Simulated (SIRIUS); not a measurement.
Crystal: BiO.

```
Bi O
1.0
     1.99990    1.15464    3.12233
    -1.99990    1.15464    3.12233
     0.00000   -2.30928    3.12233
Bi O
1 1
Direct
  0.00727 0.00727 0.00727
  0.26773 0.26773 0.26773
```

The cell comes from a database or a generator and needn't be the stable form of this composition.

```yaml
Program: SIRIUS 7.12.0
Task: single point
Functional: PBEsol
Potentials_or_basis: PseudoDojo 0.4.1 PBEsol standard (scalar relativistic)
Cutoff: 1152 eV
Density_cutoff: 4606 eV
k_mesh: 8 × 8 × 8
Occupations: fermi-dirac, width 0.05 eV
Spin: no spin polarisation
```

On this cell: pressure -2.6 GPa; largest force 0.035 eV/Å; band gap on the k mesh none (metal or under the smearing width).

The same run follows on a disturbed copy (atoms moved at random, drawn with an rms of 0.05 Å):

```
CELL_PARAMETERS angstrom
1.99990 1.15464 3.12233
-1.99990 1.15464 3.12233
0.00000 -2.30928 3.12233
ATOMIC_POSITIONS crystal
Bi 0.01275 0.01341 0.99617
O 0.26991 0.27340 0.26041
```

Task: What changes?

Result: The energy (extrapolated to zero smearing) moves by +0.1 meV/atom; pressure -2.6 GPa; largest force 0.040 eV/Å; band gap on the k mesh none (metal or under the smearing width).

Forces on the atoms (eV/Å):
```
Bi  -0.007 -0.017  0.035
O    0.007  0.017 -0.036
```

Stress tensor (GPa, compression positive):
```
-2.71 -0.03 -0.04
-0.03 -2.55 -0.10
-0.04 -0.10 -2.55
```

Caveats: spin-orbit coupling is left out, which moves the levels of the heavy elements; an odd number of electrons without spin polarisation forces a metal; a magnetic or distorted state may lie lower.

Run times: of two timed runs behind this (PBEsol single point; inputs of 2 atoms), the shorter took 1.9 min of wall time and the longer 7 min, on one thread of AMD EPYC 7R43 (Zen 3). The hosts were shared with other jobs, which can slow a run.
